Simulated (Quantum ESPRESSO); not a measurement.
Runs of Quantum ESPRESSO 7.5 on SiTe2. It takes space group P-3m1 (No. 164, trigonal). Conventional cell: a = 3.800 Å, b = 3.800 Å, c = 7.079 Å, α = 90.00°, β = 90.00°, γ = 120.00°. Te (site symmetry 3m) has 3 Si at 2.72 Å as nearest neighbours. Around Si (site symmetry -3m) lie 6 Te at 2.72 Å. The cell comes from a database or a generator and needn't be the stable form of this composition.

```tsv
level	ASE optimiser	dispersion computed by	gap on the mesh (eV)	pressure (GPa)	relaxed volume (Å³/atom)	largest force (eV/Å)
PBEsol+D3	LBFGS	-	none	0.0	26.18	-
PBEsol+D4	BFGS	dftd4 4.3.1 through ASE	none	-0.1	25.33	0.01
PBEsol+D3(BJ)	BFGS	-	none	0.0	24.37	0.01
PBEsol	LBFGS	-	none	-0.1	(a)	0.02
```

Alike in all rows: task relaxation of cell and atoms; potentials or basis GBRV 1.5 PBEsol; no spin polarisation; cell relaxed; k mesh 8 × 8 × 4; cutoff (eV) 612; smearing fermi-dirac 0.05 eV.

Problem. Estimate the missing entries.

Solution. (a) 27.13.

Caveats: the volume moved by over 15 % at a fixed basis, so the end points are rough (some runs); this functional lacks dispersion, which binds the layers, so the pressure and a relaxed spacing across them are unreliable (some runs).

A k mesh can miss the band edges, and the runs leave out spin-orbit coupling on Te.

A gap of «none» marks a metal or a gap under the smearing width.

Wall time of the runs with 3 atoms in the input: PBEsol+D4 cell relaxation, 3.6 min; PBEsol+D3 cell relaxation, 3.6 min; PBEsol cell relaxation, 4 min; PBEsol+D3(BJ) cell relaxation, 4.4 min. They ran on 2 MPI ranks of Arm Neoverse V1. The times give a sense of scale, and aren't a controlled comparison. The hosts were shared with other jobs, which can slow a run.
